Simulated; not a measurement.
input.yaml

```yaml
crystal:
  lattice:
    - [1.4722750961, 0.8500184231, 4.7971886488]
    - [-1.4722750961, 0.8500184231, 4.7971886488]
    - [0.0, -1.7000368461, 4.7971886488]
  atoms:
    - { symbol: Li, position: [0.0, 0.0, 0.0] }
    - { symbol: Cr, position: [0.5, 0.5, 0.5], spin: 3.0 }
    - { symbol: O, position: [0.2411679477, 0.2411679477, 0.2411679477] }
    - { symbol: O, position: [0.7588320523, 0.7588320523, 0.7588320523] }
basis:
  ecutwfc: 500
kpoints:
  mp_grid: { grid: [12, 12, 12] }
hamiltonian:
  xc: r2scan
scf:
  occupations: { method: gaussian, width: 0.02 }
output:
  forces: false
  stress: false
  eigenvalues: true
  populations: true
  eigenstates:
    kpoints:
      - [0.338542, 0.338542, -0.458333]
      - [0.343228397, 0.333855603, -0.458333]
      - [0.333855603, 0.343228397, -0.458333]
      - [0.341247693, 0.341247693, -0.463744385]
      - [0.335836307, 0.335836307, -0.452921615]
      - [0.353811926, 0.353811926, -0.443063074]
      - [0.323272074, 0.323272074, -0.473602926]
      - [0.343768997, 0.33714143, -0.462159427]
      - [0.333315003, 0.33994257, -0.454506573]
      - [0.352653251, 0.346025685, -0.447535532]
      - [0.324430749, 0.331058315, -0.469130468]
      - [0.351252682, 0.351252682, -0.451361959]
      - [0.325831318, 0.325831318, -0.465304041]
      - [0.351625921, 0.346214535, -0.452641169]
      - [0.325458079, 0.330869465, -0.464024831]
      - [0.0, 0.5, 0.5]
      - [0.004686397, 0.495313603, 0.5]
      - [-0.004686397, 0.504686397, 0.5]
      - [0.002705693, 0.502705693, 0.494588615]
      - [-0.002705693, 0.497294307, 0.505411385]
      - [0.015269926, 0.515269926, 0.515269926]
      - [-0.015269926, 0.484730074, 0.484730074]
      - [0.005226997, 0.49859943, 0.496173573]
      - [-0.005226997, 0.50140057, 0.503826427]
      - [0.014111251, 0.507483685, 0.510797468]
      - [-0.014111251, 0.492516315, 0.489202532]
      - [0.012710682, 0.512710682, 0.506971041]
      - [-0.012710682, 0.487289318, 0.493028959]
      - [0.013083921, 0.507672535, 0.505691831]
      - [-0.013083921, 0.492327465, 0.494308169]
    e_range: [-3.796563, 3.796563]
magnetization:
  spin_polarized: true
checkpoint:
  read: start.run
  write: ck
  compress: false
  write_wavefunctions: false
  write_every: 100000
```

Run as
```bash
dft run input.yaml --threads 1 --pin off --max-ram 2560MiB --backend cpu --events-out ev --progress --plain --runs-dir out
```

Theory: DFT r2SCAN, scalar-relativistic, plane waves, PAW.

Abridged output (final results; tables in files aren't shown):

```
SCF 1 converged in 2 iterations: F = -4729.451168 eV  dr2 = 1.89e-9
this state was not tested for a lower state beside it, because the mixer in use, unlike msr1, does not test its closes by its own steps (another_mixer; see scf.mixing.algorithm and scf.lower_state_search)
SCF converged after 2 iterations
Magnetization: 3.0000 μB (16.0000 up, 13.0000 down)
Absolute magnetization: 3.0364 μB (∫|ρ↑−ρ↓|, with the PAW one-centre terms)
Spin contamination: 0.0139 ħ² per cell (⟨S²⟩ above its minimum at these occupations)
Per-site moments (μB) at R_I (Å): [(-0.00253685, 0.88945880), (2.45721027, 0.82908568), (0.03924766, 0.82908568), (0.03924766, 0.82908568)]
Free energy (F): -4729.451168 eV
Harris-Foulkes:  -4729.451168 eV  (|F-HF|=7.55e-9)
Internal energy: -4729.451168 eV  (E = F + TS)
E sigma→0 (E₀):  -4729.451168 eV
Fermi energy:    10.790613 eV
--- Per-component energies (eV) ---
  E_band       = -353.177699
  E_kinetic    = 716.642581
  E_local      = -2612.143268  (includes V_loc(G=0)·N_el)
  E_nonlocal   = 143.402044
  E_hartree    = 1068.011459
  E_xc         = -295.306978
  E_vxc        = -426.535542  (∫ρ·V_xc dr)
  E_paw        = -1546.058312  (= ΣΔE_a)
  E_vpaw       = -337.525580  (= ΣTr[D̂ρ^β])
  E_aug_tail   = 0.002048  (compensation charges beyond the density's cutoff)
  E_vtau       = 26.958832  (kinetic-family band-sum trace: ∫τ·v_τ [+ j·A + Jᵃ·Aᵃ] dr)
  E_ewald      = -2203.664533
  E_core_change = -0.336209  (= ΣΔE_core)
  E_smearing   =  0.000000  (= −TS)
--- Band table (eV; the first three rows and the last of 378) ---
  k-point 0 ↑: bands = ["-65.8230", "-36.3697", "-36.0426", "-35.9390", "-35.9390", "-10.7227", "-9.3109", "2.8574", "4.7638", "4.7638", "7.4692", "7.5457", "7.5457", "8.3332", "8.3332", "9.3506", "13.1263", "13.1263", "15.1945", "17.4034"]
  k-point 1 ↑: bands = ["-65.8215", "-36.3684", "-36.0401", "-35.9520", "-35.9419", "-10.6521", "-9.3147", "2.9626", "4.6214", "4.8170", "7.0201", "7.2531", "7.5290", "8.5168", "8.5820", "9.3820", "12.9236", "13.1024", "15.5044", "17.8203"]
  k-point 2 ↑: bands = ["-65.8176", "-36.3650", "-36.0333", "-35.9874", "-35.9498", "-10.4547", "-9.3255", "3.2568", "4.3315", "4.9531", "6.0473", "6.7986", "7.5130", "8.6481", "8.9142", "9.4500", "12.6153", "13.0556", "16.3105", "18.7573"]
  k-point 188 ↓: bands = ["-62.1777", "-36.3722", "-32.3058", "-32.2551", "-32.2551", "-10.4563", "-9.4093", "4.6428", "5.3848", "5.3848", "6.0651", "7.5416", "7.5416", "12.6955", "12.6955", "13.3848", "14.5460", "14.5460", "17.2556", "18.0883"]
--- Löwdin populations: 4 sites ---
  site symbol q [e]    m [muB]
     0     Li      2.2577     0.0129
     1     Cr     12.7402     2.8489
     2      O      6.9148     0.0530
     3      O      6.9148     0.0530
  spilling = 0.005953 (of n_electrons = 29.000000)
```

Self-consistency was reached.

Time: 17 s on 1 thread of Intel(R) Xeon(R) Platinum 8375C CPU @ 2.90GHz (Ice Lake), on a shared host, peak memory 0.64 GiB.

The run starts from the saved density of an earlier one, so iterations and time are fewer than from atoms.

The state reached may not be the lowest one. The cell holds one magnetic atom, so it can only be ferromagnetic; an antiferromagnetic order may lie lower.